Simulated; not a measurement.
# ZrO2 (P4_2/nmc): further runs

Aim: see how the results for ZrO2 move with the level of theory and the settings. Levels: PBEsol, RPBE, revPBE, BLYP, r2SCAN. Tasks: band structure.

Program: an electronic-structure code. These are calculated values, not measurements. Logs are shortened: lines on timing, memory, paths and dates and some standing lists are left out, and cuts for length are marked.

## 1. The crystal as given

It takes space group P4_2/nmc (No. 137, tetragonal). The conventional cell has a = 3.596 Å, b = 3.596 Å, c = 5.177 Å, α = 90.00°, β = 90.00°, γ = 90.00°. Zr (site symmetry -4m2) is surrounded by 8 O at 2.08 to 2.37 Å. O (site symmetry 2mm) is surrounded by 4 Zr at 2.08 to 2.37 Å.

## 2. Band structure, PBEsol, spin-orbit coupling, no magnetisation

File input.yaml:

```yaml
crystal:
  lattice:
    - [3.5961, 0.0, 0.0]
    - [0.0, 3.5961, 0.0]
    - [0.0, 0.0, 5.177]
  atoms:
    - { symbol: Zr, position: [0.5, 0.5, 0.5] }
    - { symbol: Zr, position: [0.0, 0.0, 0.0] }
    - { symbol: O, position: [0.5, 0.0, 0.797] }
    - { symbol: O, position: [0.5, 0.0, 0.297] }
    - { symbol: O, position: [0.0, 0.5, 0.703] }
    - { symbol: O, position: [0.0, 0.5, 0.203] }
hamiltonian:
  xc: pbesol
  pseudopotentials: { kind: paw_fr }
magnetization:
  noncollinear: true
  spin_orbit: true
kpoints:
  mp_grid: { grid: [5, 5, 4] }
  band_path:
    path:
      - [[0.0, 0.0, 0.0], [0.0, 0.5, 0.0], [0.5, 0.5, 0.0], [0.0, 0.0, 0.0], [0.0, 0.0, 0.5], [0.0, 0.5, 0.5], [0.5, 0.5, 0.5], [0.0, 0.0, 0.5]]
      - [[0.0, 0.5, 0.0], [0.0, 0.5, 0.5]]
      - [[0.5, 0.5, 0.0], [0.5, 0.5, 0.5]]
    npoints: 14
scf:
  occupations: { method: fermi_dirac, width: 0.05 }
  n_extra_bands: 15
output:
  forces: true
  stress: true
  eigenvalues: true
  fatbands: true
```

Potentials or basis: built-in PAW.

The run is started by

```sh
dft run input.yaml --threads 2 --pin off --max-ram 5632MiB --backend cpu --events-out ev --progress --plain --runs-dir out
```

The log of the run:

```text
Warning: RAYON_NUM_THREADS=2 ignored (pool sized by the plan → 2); use --threads N
scf.n_extra_bands = 15 over 48 filled bands (N_el = 48.0): the run solves 63 bands
Engine: dft, x86_64-unknown-linux-gnu
Pseudopotentials: kind: paw_fr
Pseudopotential: Zr, paw_fr, valence charge 12, recommended cutoff 420 eV (normal), Zr.paw#standard-fr
Pseudopotential: O, paw_fr, valence charge 6, recommended cutoff 420 eV (normal), O.paw#standard-fr
Functional definition: PBEsol
  exchange = pbesol_x
  correlation = pbesol_c
non-collinear run that drives no moment, with spin-orbit: no starting moment large enough to seed its density (crystal.atoms[].spin), no starting occupations that ask for one, no magnetisation constraint and no magnetic field, so the semilocal B_xc is pinned to zero
Crystal: 6 atoms, lattice volume = 66.949 Å³
Basis set: ecut = 420 eV, 1297 PW (Γ), exchange–correlation on 50×50×72 points (8 copies of the dense FFT grid, shifted against one another)
Bands: 63, of which v1, the nominal top of the filled ones, is band 48 counted from 1 (47 counted from 0)
Symmetry: 16 space group operations + 16 with time reversal
Magnetic group: BNS 137.508 (UNI 1168), of the structure as read, at distance tolerance 4.1e-5 Å
k-points: 18 of 100
Projection manifold: j_resolved (fully-relativistic pseudo-atomic orbitals)
Non-local potential: Zr, projectors of the file, l = 0: 3, l = 1: 4, l = 2: 4, l = 3: 4
Non-local potential: O, projectors of the file, l = 0: 2, l = 1: 4, l = 2: 2
PAW form: soft (Blöchl's): semilocal exchange-correlation on the pseudo side does not see the compensation charge
PAW frozen core: Zr, regenerated for the run's functional, and the local potential with it (the file was generated under x = pbe(κ = 0.804, μ = 0.2195149727645171), c = pbe(β = 0.06672455060314922))
PAW frozen core: O, regenerated for the run's functional, and the local potential with it (the file was generated under x = pbe(κ = 0.804, μ = 0.2195149727645171), c = pbe(β = 0.06672455060314922))
PAW one-centre angular grid: Zr, 590 points (default); XC on 64 Gauss nodes
PAW one-centre angular grid: O, 110 points (default); XC on 64 Gauss nodes
Initial density: superposition of atomic densities (chi_scale 0.1, normalization cell, long waves kept (reshape's long-wave potential 0.00 eV rms))
Initial wavefunctions: pseudopotential atomic-orbital guess
Functional: x = pbesol(κ = 0.804, μ = 0.12345679012345678), c = pbesol(β = 0.046)
SCF iter   1: F=—  HF=-10513.245615 eV  |F-HF|=—  |Δ(HF+E_count)|=         —  Δρ=5.30e-2  dr2=1.56e0  dr2_m=0.00e0 (ungated)  ethr=3.10e-3  |M|=0.00e0 ∫|m|=0.00e0 μB  |m|>n=0.0e0 m-floor=0.0e0 τ_xc=0.0e0  β_m=0.30  ⟨swp⟩=6.0  Hψ=5177  notcnv=0
preconditioner: auto → Resta (q_TF=auto, 2.581 Å⁻¹)  ε∞=4.0  [insulator: Δε(μ)=4.027 eV  Ē_g=17.251 eV  σ=0.050 eV  W_gap=1.00  n_scr=20 (ndim 8)  ℏωp=30.1 eV  f_vac=0.000  D(μ)=0.00/eV (n_scr^D=0)  ε∞_Penn≈4.0]
spin=Noncollinear: Resta preconditioning applied to the charge; magnetization (m_x, m_y, m_z) channels mix plain (no charge-response kernel on spin).
SCF iter   2: F=—  HF=-10513.129266 eV  |F-HF|=—  |Δ(HF+E_count)|=   1.16e-1  Δρ=3.93e-2  dr2=7.85e-1  dr2_m=0.00e0 (ungated)  ethr=3.10e-3  |M|=0.00e0 ∫|m|=0.00e0 μB  |m|>n=0.0e0 m-floor=0.0e0 τ_xc=0.0e0  β_m=0.61  ⟨swp⟩=1.2  Hψ=1320  notcnv=0  defer=12
SCF iter   3: F=—  HF=-10513.070294 eV  |F-HF|=—  |Δ(HF+E_count)|=   5.90e-2  Δρ=1.15e-2  dr2=1.13e-1  dr2_m=0.00e0 (ungated)  ethr=1.64e-3  |M|=0.00e0 ∫|m|=0.00e0 μB  |m|>n=0.0e0 m-floor=0.0e0 τ_xc=0.0e0  β_m=0.59  ⟨swp⟩=3.0  Hψ=1984  notcnv=0  defer=119
SCF iter   4: F=—  HF=-10513.056773 eV  |F-HF|=—  |Δ(HF+E_count)|=   1.35e-2  Δρ=3.42e-3  dr2=6.52e-3  dr2_m=0.00e0 (ungated)  ethr=2.35e-4  |M|=0.00e0 ∫|m|=0.00e0 μB  |m|>n=0.0e0 m-floor=0.0e0 τ_xc=0.0e0  β_m=0.79  ⟨swp⟩=2.0  Hψ=1704  notcnv=0  defer=126
SCF iter   5: F=—  HF=-10513.059754 eV  |F-HF|=—  |Δ(HF+E_count)|=   2.98e-3  Δρ=6.34e-4  dr2=2.43e-4  dr2_m=0.00e0 (ungated)  ethr=1.36e-5  |M|=0.00e0 ∫|m|=0.00e0 μB  |m|>n=0.0e0 m-floor=0.0e0 τ_xc=0.0e0  β_m=0.90  ⟨swp⟩=2.8  Hψ=1902  notcnv=0  defer=126
SCF iter   6: F=—  HF=-10513.059945 eV  |F-HF|=—  |Δ(HF+E_count)|=   1.91e-4  Δρ=1.55e-4  dr2=1.42e-5  dr2_m=0.00e0 (ungated)  ethr=5.07e-7  |M|=0.00e0 ∫|m|=0.00e0 μB  |m|>n=0.0e0 m-floor=0.0e0 τ_xc=0.0e0  β_m=0.95  ⟨swp⟩=2.3  Hψ=1646  notcnv=0  defer=126
SCF iter   7: F=—  HF=-10513.059966 eV  |F-HF|=—  |Δ(HF+E_count)|=   2.11e-5  Δρ=2.26e-5  dr2=2.17e-7  dr2_m=0.00e0 (ungated)  ethr=2.95e-8  |M|=0.00e0 ∫|m|=0.00e0 μB  |m|>n=0.0e0 m-floor=0.0e0 τ_xc=0.0e0  β_m=0.97  ⟨swp⟩=2.2  Hψ=1690  notcnv=0  defer=126
SCF iter   8: F=-10513.059967 eV  HF=-10513.059967 eV  |F-HF|=4.11e-9  |Δ(HF+E_count)|=   4.65e-7  Δρ=2.53e-6  dr2=2.32e-9  dr2_m=0.00e0 (ungated)  ethr=2.08e-10  |M|=0.00e0 ∫|m|=0.00e0 μB  |m|>n=0.0e0 m-floor=0.0e0 τ_xc=0.0e0  ⟨swp⟩=10.1  Hψ=4904  notcnv=0
SCF 1 converged in 8 iterations: F = -10513.059967 eV  dr2 = 2.32e-9
NSCF: frozen V_eff on 129 k-points
SCF converged after 8 iterations
Magnetization: |M| = 0.0000 μB,  M = (+0.0000, +0.0000, +0.0000) μB
Absolute magnetization: 0.0000 μB (∫|m|)
  site 0: m = (+0.0000, +0.0000, +0.0000) μB, |m| = 0.0000 μB  (R = 0.86 Å)
  site 1: m = (+0.0000, +0.0000, +0.0000) μB, |m| = 0.0000 μB  (R = 0.86 Å)
  site 2: m = (+0.0000, +0.0000, +0.0000) μB, |m| = 0.0000 μB  (R = 0.86 Å)
  site 3: m = (+0.0000, +0.0000, +0.0000) μB, |m| = 0.0000 μB  (R = 0.86 Å)
  site 4: m = (+0.0000, +0.0000, +0.0000) μB, |m| = 0.0000 μB  (R = 0.86 Å)
  site 5: m = (+0.0000, +0.0000, +0.0000) μB, |m| = 0.0000 μB  (R = 0.86 Å)
Free energy (F): -10513.059967 eV
Harris-Foulkes:  -10513.059967 eV  (|F-HF|=4.11e-9)
Internal energy: -10513.059967 eV  (E = F + TS)
E sigma→0 (E₀):  -10513.059967 eV
Fermi energy:    13.214368 eV
--- Per-component energies (eV) ---
  E_band       = -141.532674
  E_kinetic    = 1372.022199
  E_local      = -2323.597548  (includes V_loc(G=0)·N_el)
  E_nonlocal   = 347.526078
  E_hartree    = 762.936547
  E_xc         = -616.930292
  E_vxc        = -760.729441  (∫ρ·V_xc dr)
  E_paw        = -6408.630725  (= ΣΔE_a)
  E_vpaw       = -302.636713  (= ΣTr[D̂ρ^β])
  E_aug_tail   = 0.010030  (compensation charges beyond the density's cutoff)
  E_ewald      = -3646.870405
  E_core_change = 0.474149  (= ΣΔE_core)
  E_smearing   = -0.000000  (= −TS)
  E_closure    = -0.000000  (closes the sum)
  Σ components = -10513.059967   (vs F -10513.059967, Δ=0.00e0)
--- Forces (eV/Å), atoms counted from 1 ---
  atom   1  Zr     0.00000000     0.00000000    -0.00000000
  atom   2  Zr     0.00000000     0.00000000     0.00000000
  atom   3  O      0.00000000     0.00000000     0.05632894
  atom   4  O      0.00000000     0.00000000     0.05632894
  atom   5  O      0.00000000     0.00000000    -0.05632894
  atom   6  O      0.00000000     0.00000000    -0.05632894
  max |Σ_I F_I| component: 2.08e-17 eV/Å
--- Stress (GPa, compression-positive) ---
       -2.315649       0.000000       0.000000
        0.000000      -2.315649       0.000000
        0.000000       0.000000      -1.361248
  P = ⅓ Tr σ = -1.9975 GPa (-19.975 kbar)
--- Band table (eV; the first three rows and the last of 18) ---
  k-point 0: bands = ["-36.0982", "-36.0982", "-36.0409", "-36.0409", "-15.5535", "-15.5535", "-15.2361", "-15.2361", "-13.9954", "-13.9954", "-13.6223", "-13.6223", "-13.4673", "-13.4673", "-13.4491", "-13.4491", "-6.3588", "-6.3588", "-5.0947", "-5.0947", "-4.3832", "-4.3832", "-4.0818", "-4.0818", "6.0888", "6.0888", "6.4489", "6.4489", "6.5936", "6.5936", "6.6017", "6.6017", "8.6358", "8.6358", "8.7342", "8.7342", "9.8933", "9.8933", "9.9021", "9.9021", "10.6218", "10.6218", "11.0331", "11.0331", "11.0652", "11.0652", "11.0778", "11.0778", "15.1290", "15.1290", "15.6323", "15.6323", "16.2598", "16.2598", "16.4088", "16.4088", "17.7765", "17.7765", "17.9417", "17.9417", "19.1645", "19.1645", "19.2171"]
  k-point 1: bands = ["-36.0898", "-36.0898", "-36.0493", "-36.0493", "-15.5061", "-15.5061", "-15.2814", "-15.2814", "-13.9316", "-13.9316", "-13.5974", "-13.5974", "-13.5607", "-13.5607", "-13.4748", "-13.4748", "-6.0852", "-6.0852", "-4.9621", "-4.9621", "-4.7055", "-4.7055", "-4.2422", "-4.2422", "6.6061", "6.6061", "6.7759", "6.7759", "6.7764", "6.7764", "7.0200", "7.0200", "8.0714", "8.0714", "8.1289", "8.1289", "9.6868", "9.6868", "10.1909", "10.1909", "10.3540", "10.3540", "10.3699", "10.3699", "11.0949", "11.0949", "11.1089", "11.1089", "15.2891", "15.2891", "15.8716", "15.8716", "16.1876", "16.1876", "16.3310", "16.3310", "18.4338", "18.4338", "18.8011", "18.8011", "19.2599", "19.2599", "19.3148"]
  k-point 2: bands = ["-36.0696", "-36.0696", "-36.0696", "-36.0696", "-15.3926", "-15.3926", "-15.3926", "-15.3926", "-13.7607", "-13.7607", "-13.7607", "-13.7607", "-13.5364", "-13.5364", "-13.5364", "-13.5364", "-5.4154", "-5.4154", "-5.4154", "-5.4154", "-4.6192", "-4.6192", "-4.6192", "-4.6192", "7.2196", "7.2196", "7.2196", "7.2196", "7.3966", "7.3966", "7.3966", "7.3966", "7.9784", "7.9784", "7.9784", "7.9784", "8.4774", "8.4774", "8.4774", "8.4774", "10.6809", "10.6809", "10.6809", "10.6809", "11.1476", "11.1476", "11.1476", "11.1476", "15.7087", "15.7087", "15.7087", "15.7087", "16.2843", "16.2843", "16.2843", "16.2843", "19.5714", "19.5714", "19.5714", "19.5714", "19.7488", "19.7488", "19.7488"]
  k-point 17: bands = ["-36.0383", "-36.0383", "-36.0383", "-36.0383", "-15.5767", "-15.5767", "-15.5413", "-15.5413", "-14.0091", "-14.0091", "-14.0045", "-14.0045", "-13.7538", "-13.7538", "-13.7046", "-13.7046", "-4.6774", "-4.6774", "-4.6478", "-4.6478", "-4.5184", "-4.5184", "-4.5126", "-4.5126", "6.9172", "6.9172", "6.9219", "6.9219", "7.4044", "7.4044", "7.4082", "7.4082", "8.8519", "8.8519", "8.8603", "8.8603", "9.1979", "9.1979", "9.1996", "9.1996", "10.2039", "10.2039", "10.2233", "10.2233", "10.8953", "10.8953", "10.9058", "10.9058", "16.1791", "16.1791", "16.1801", "16.1801", "16.5581", "16.5581", "16.5601", "16.5601", "17.8365", "17.8365", "17.8603", "17.8603", "18.0429", "18.0429", "18.0902"]
```

Run time: 34 s. Hardware: 2 threads of Intel Xeon 6975P-C (Granite Rapids), shared host; peak memory 0.84 GiB.

Results:

```
Free energy             : -10513.0600 eV
Pressure                : -2.0 GPa
Largest force           : 0.056 eV/Å
Band gap on the k mesh  : 3.95 eV, indirect (least direct gap 4.05 eV)
Band gap along the path : 3.94 eV, indirect (least direct gap 4.05 eV)
```

Forces in eV/Å, atoms in the order of the input:
```
Zr   0.000  0.000  0.000
Zr   0.000  0.000  0.000
O    0.000  0.000  0.056
O    0.000  0.000  0.056
O    0.000  0.000 -0.056
O    0.000  0.000 -0.056
```

Levels at the corners of the path, in eV from the valence-band top:
```tsv
point	band 45	band 46	band 47	band 48	band 49	band 50	band 51	band 52
Γ	-0.12	-0.12	-0.11	-0.11	3.94	3.94	4.45	4.45
X	-0.12	-0.12	-0.12	-0.12	4.37	4.37	4.37	4.37
M	-0.31	-0.31	-0.31	-0.31	5.07	5.07	5.07	5.07
Γ	-0.12	-0.12	-0.11	-0.11	3.94	3.94	4.45	4.45
Z	-0.04	-0.04	-0.04	-0.04	4.52	4.52	4.52	4.52
R	-0.92	-0.92	-0.92	-0.92	4.49	4.49	4.49	4.49
A	-0.04	-0.04	-0.04	-0.04	5.12	5.12	5.12	5.12
Z	-0.04	-0.04	-0.04	-0.04	4.52	4.52	4.52	4.52
X	-0.12	-0.12	-0.12	-0.12	4.37	4.37	4.37	4.37
R	-0.92	-0.92	-0.92	-0.92	4.49	4.49	4.49	4.49
M	-0.31	-0.31	-0.31	-0.31	5.07	5.07	5.07	5.07
A	-0.04	-0.04	-0.04	-0.04	5.12	5.12	5.12	5.12
```

Caveat: the pressure holds a Pulay correction of +0.8 GPa for the finite cutoff; the PAW data sets come from PBE, with cores solved anew for the run's functional, which leaves a small shift of forces and pressure.

## 3. Band structure, RPBE

input.yaml, as its differences from that of step 2:

```diff
@@ -13,9 +13,6 @@
 hamiltonian:
-  xc: pbesol
-  pseudopotentials: { kind: paw_fr }
-magnetization:
-  noncollinear: true
-  spin_orbit: true
+  xc: rpbe
+  pseudopotentials: { kind: paw }
 kpoints:
-  mp_grid: { grid: [5, 5, 4] }
+  mp_grid: { grid: [7, 7, 5] }
   band_path:
@@ -33,2 +30,6 @@
   eigenvalues: true
-  fatbands: true
+  fatbands: false
+  write_density: true
+  write_potential: true
+  elf: true
+  volumetric_format: npy
```

Potentials or basis: built-in PAW.

The run is started by

```sh
dft run input.yaml --threads 2 --pin off --max-ram 5632MiB --backend cpu --events-out ev --progress --plain --runs-dir out
```

It took 3 s on 2 threads of Intel Xeon 6975P-C (Granite Rapids), shared host; peak memory 0.49 GiB.

Results (log left out):

| Quantity | Value |
| --- | --- |
| Free energy | -10668.0985 eV |
| Pressure | 9.9 GPa |
| Largest force | 0.042 eV/Å |
| Band gap on the k mesh | 4.06 eV, indirect (least direct gap 4.17 eV) |
| Band gap along the path | 4.05 eV, indirect (least direct gap 4.17 eV) |

Forces on the atoms (eV/Å):
```
Zr   0.000  0.000  0.000
Zr   0.000  0.000  0.000
O    0.000  0.000  0.042
O    0.000  0.000  0.042
O    0.000  0.000 -0.042
O    0.000  0.000 -0.042
```

Stress tensor (GPa, compression positive):
```
 9.53  0.00  0.00
 0.00  9.53  0.00
 0.00  0.00 10.52
```

Levels at the corners of the path, in eV from the valence-band top:
```
point  band 22  band 23  band 24  band 25  band 26  band 27
    Γ    -0.12    -0.12    -0.12     4.05     4.61     5.16
    X    -1.44    -0.11    -0.11     4.48     4.48     5.41
    M    -0.86    -0.29    -0.29     5.16     5.16     5.37
    Γ    -0.12    -0.12    -0.12     4.05     4.61     5.16
    Z    -0.50    -0.03    -0.03     4.61     4.61     5.20
    R    -1.28    -0.90    -0.90     4.60     4.60     4.85
    A    -1.39    -0.04    -0.04     5.20     5.20     5.62
    Z    -0.50    -0.03    -0.03     4.61     4.61     5.20
    X    -1.44    -0.11    -0.11     4.48     4.48     5.41
    R    -1.28    -0.90    -0.90     4.60     4.60     4.85
    M    -0.86    -0.29    -0.29     5.16     5.16     5.37
    A    -1.39    -0.04    -0.04     5.20     5.20     5.62
```

Caveat: the pressure holds a Pulay correction of +0.7 GPa for the finite cutoff; the PAW data sets come from PBE, with cores solved anew for the run's functional, which leaves a small shift of forces and pressure.

## 4. Band structure, revPBE

input.yaml, as its differences from that of step 3:

```diff
@@ -13,3 +13,3 @@
 hamiltonian:
-  xc: rpbe
+  xc: revpbe
   pseudopotentials: { kind: paw }
@@ -30,3 +30,3 @@
   eigenvalues: true
-  fatbands: false
+  fatbands: true
   write_density: true
```

The run is started by

```sh
dft run input.yaml --threads 2 --pin off --max-ram 5632MiB --backend cpu --events-out ev --progress --plain --runs-dir out
```

Run time: 4.2 s. Hardware: 2 threads of Intel Xeon 6975P-C (Granite Rapids), shared host; peak memory 0.5 GiB.

Results (log left out):

```yaml
Free_energy: -10662.3035 eV
Pressure: 8.6 GPa
Largest_force: 0.041 eV/Å
Band_gap_on_the_k_mesh: 4.05 eV, indirect (least direct gap 4.16 eV)
Band_gap_along_the_path: 4.04 eV, indirect (least direct gap 4.16 eV)
```

Forces on the atoms (eV/Å):
```
Zr   0.000  0.000  0.000
Zr   0.000  0.000  0.000
O    0.000  0.000  0.041
O    0.000  0.000  0.041
O    0.000  0.000 -0.041
O    0.000  0.000 -0.041
```

Stress tensor (GPa, compression positive):
```
8.28 0.00 0.00
0.00 8.28 0.00
0.00 0.00 9.25
```

Levels at the corners of the path, in eV from the valence-band top:
```tsv
point	band 21	band 22	band 23	band 24	band 25	band 26	band 27	band 28
Γ	-0.54	-0.12	-0.12	-0.12	4.04	4.59	5.15	5.28
X	-1.45	-1.45	-0.11	-0.11	4.47	4.47	5.40	5.40
M	-0.86	-0.86	-0.29	-0.29	5.15	5.15	5.36	5.36
Γ	-0.54	-0.12	-0.12	-0.12	4.04	4.59	5.15	5.28
Z	-0.50	-0.50	-0.03	-0.03	4.61	4.61	5.19	5.19
R	-1.28	-1.28	-0.90	-0.90	4.59	4.59	4.84	4.84
A	-1.39	-1.39	-0.04	-0.04	5.19	5.19	5.61	5.61
Z	-0.50	-0.50	-0.03	-0.03	4.61	4.61	5.19	5.19
X	-1.45	-1.45	-0.11	-0.11	4.47	4.47	5.40	5.40
R	-1.28	-1.28	-0.90	-0.90	4.59	4.59	4.84	4.84
M	-0.86	-0.86	-0.29	-0.29	5.15	5.15	5.36	5.36
A	-1.39	-1.39	-0.04	-0.04	5.19	5.19	5.61	5.61
```

Caveat: the pressure holds a Pulay correction of +0.7 GPa for the finite cutoff; the PAW data sets come from PBE, with cores solved anew for the run's functional, which leaves a small shift of forces and pressure.

(Part 1 of 2 ends here.)
